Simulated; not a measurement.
## LaCuW2O8: ¹⁷O NMR of the central transition

Cell: a measured structure from the Crystallography Open Database (COD), taken as it stands.

Space group P-1 (No. 2); a = 7.2700, b = 7.4301, c = 7.5930 Å, α = 114.93°, β = 116.30°, γ = 90.36°.

| site | Wyckoff | site symmetry | x | y | z |
| --- | --- | --- | --- | --- | --- |
| La | 2i | 1 | 0.8200 | 0.7209 | 0.5528 |
| Cu | 2i | 1 | 0.2411 | 0.7103 | 0.0056 |
| W5 | 2i | 1 | 0.3512 | 0.8928 | 0.7069 |
| W7 | 2i | 1 | 0.7316 | 0.7008 | 0.9744 |
| O9 | 2i | 1 | 0.6090 | 0.8260 | 0.7440 |
| O11 | 2i | 1 | 0.4860 | 0.8300 | 0.0120 |
| O13 | 2i | 1 | 0.1470 | 0.9890 | 0.8020 |
| O15 | 2i | 1 | 0.2910 | 0.9770 | 0.5060 |
| O17 | 2i | 1 | 0.1790 | 0.6420 | 0.5530 |
| O19 | 2i | 1 | 0.8130 | 0.6460 | 0.2000 |
| O21 | 2i | 1 | 0.9500 | 0.6880 | 0.9160 |
| O23 | 2i | 1 | 0.4540 | 0.5350 | 0.2580 |

One atom of each set is listed.

All values are calculated (DFT, PBE, plane waves and PAW, scalar-relativistic, 420 eV cutoff, Γ-centred 4×3×4 k-points, Fermi–Dirac smearing 0.02 eV), not measured.

¹⁷O has I = 5/2 and Q = -25.58 mb (Pyykkö 2018); at 16.4 T its Larmor frequency is ν₀ = 94.7 MHz. Only the quadrupole interaction is simulated: positions count from each site's isotropic chemical shift, and J coupling is left out, as are shift anisotropy and dipolar coupling, which fast spinning averages.

(1) Give C_Q, η, the quadrupolar product P_Q = |C_Q|(1 + η²/3)^½, the second-order isotropic shift and the breadth of the pattern (fast magic-angle spinning) for each O site.

## Answers

(1) 

| site | first shell | C_Q (MHz) | η | P_Q (MHz) | δ_QIS (ppm) | breadth (kHz) |
| --- | --- | --- | --- | --- | --- | --- |
| O9 | 2 W at 1.87–2.17 Å; also 1 La at 2.47 Å, 1 Cu at 3.04 Å | 1.32 | 0.74 | 1.43 | -1.37 | 0.297 |
| O11 | 1 Cu at 1.96 Å, 3 W at 2.06–2.33 Å | 1.19 | 0.98 | 1.37 | -1.26 | 0.261 |
| O13 | 2 W at 1.94–2.08 Å, 1 La at 2.44 Å; also 1 Cu at 2.99 Å | 1.85 | 0.48 | 1.91 | -2.45 | 0.539 |
| O15 | 1 W at 1.77 Å; also 1 La at 2.54 Å | -0.669 | 0.61 | 0.710 | -0.337 | 0.0738 |
| O17 | 1 W at 1.80 Å; also 2 La at 2.47–2.68 Å, 1 Cu at 3.07 Å | 1.26 | 0.96 | 1.44 | -1.38 | 0.289 |
| O19 | 1 W at 1.77 Å; also 1 Cu at 2.36 Å, 1 La at 2.47 Å | -1.40 | 0.24 | 1.41 | -1.33 | 0.287 |
| O21 | 1 W at 1.82 Å, 1 Cu at 1.90 Å, angle 152°; also 1 La at 2.61 Å | -2.48 | 0.15 | 2.49 | -4.14 | 0.876 |
| O23 | 1 W at 1.81 Å; also 1 La at 2.46 Å, 1 Cu at 2.70 Å | -1.20 | 0.26 | 1.22 | -0.990 | 0.214 |

δ_QIS = −(ν_Q²/30ν₀²)[I(I+1) − 3/4](1 + η²/3) × 10⁶ ppm with ν_Q = 3|C_Q|/[2I(2I−1)]; it falls as 1/B₀² in ppm, and the breadth as 1/B₀ in kHz.

At O13 V_zz stands upright on the plane through its three neighbours (within 9°).

The largest force is 0.9 eV/Å, so the atoms aren't at the calculated equilibrium and relaxing them would move these values. Without spin–orbit coupling the gradients at and beside W can be off by some per cent, at some sites by more.

Run time: the run behind this (24 atoms in its input) took 76 s of wall time on one thread of Intel Xeon Platinum 8559C (Emerald Rapids). Command: `dft run input.yaml --threads 1 --pin off --max-ram 3072MiB --backend cpu --events-out ev --progress --plain --runs-dir out`. The host was shared, so the time is rough. The program was a development build.
